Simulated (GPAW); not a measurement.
MgRh in GPAW: convergence with density grid spacing (A)

Input of the first run (density grid spacing (A) 0.2); the others differ in this setting and in those tied to it:

File run.py:

```python
from ase.dft.bandgap import bandgap
from ase.io import read, write
from ase.units import GPa
from gpaw import GPAW, PW

atoms = read('POSCAR')

calc = GPAW(mode=PW(800),
            h=0.2,
            xc='PBE',
            kpts={'size': (9, 9, 9), 'gamma': True},
            occupations={'name': 'fermi-dirac', 'width': 0.05},
            nbands=24,
            convergence={'density': 1e-05, 'energy': 1e-05},
            maxiter=100,
            txt='gpaw.txt')
atoms.calc = calc
energy = atoms.get_potential_energy()
forces = atoms.get_forces()
stress = atoms.get_stress()
calc.write('gs.gpw')
write('result.traj', atoms)
print(f'Energy: {energy:.6f} eV')
print('Forces (eV/A):')
print(forces.round(4))
print('Stress (GPa):', (stress / GPa).round(3))
print('Fermi level:', round(calc.get_fermi_level(), 4), 'eV')
print(f'Gap: {bandgap(calc)[0]:.4f} eV, direct: {bandgap(calc, direct=True)[0]:.4f} eV')
```

POSCAR

```
MgRh
1.0
    3.0992000000      0.0000000000      0.0000000000
    0.0000000000      3.0992000000      0.0000000000
    0.0000000000      0.0000000000      3.0992000000
Rh Mg
1 1
Direct
    0.5000000000      0.5000000000      0.5000000000
    0.0000000000      0.0000000000      0.0000000000
```

Potentials or basis: GPAW PAW data sets (gpaw-data 1.2.1), pw.

The run is started by

```bash
$ OMP_NUM_THREADS=1 python run.py
```

Hardware: 1 thread of AMD EPYC 9R45 96-Core Processor (Zen 5) (shared host).

```tsv
density grid spacing (A)	energy less the tightest run, at zero smearing (meV/atom)	SCF cycles	CPU time (s)	peak memory (GiB)
0.24	refused	-	-	-
0.2	0.22	10	5.8	0.16
0.17	0.09	10	6.6	0.17
0.15	0.07	10	9.5	0.17
0.13	0.04	10	11	0.18
0.11	0.01	10	17	0.22
0.09	0.00	10	28	0.26
```

Against the tightest run, the energy stays within 1 meV/atom from 0.2 on. The tightest run that finished is the yardstick and may itself not be fully converged.
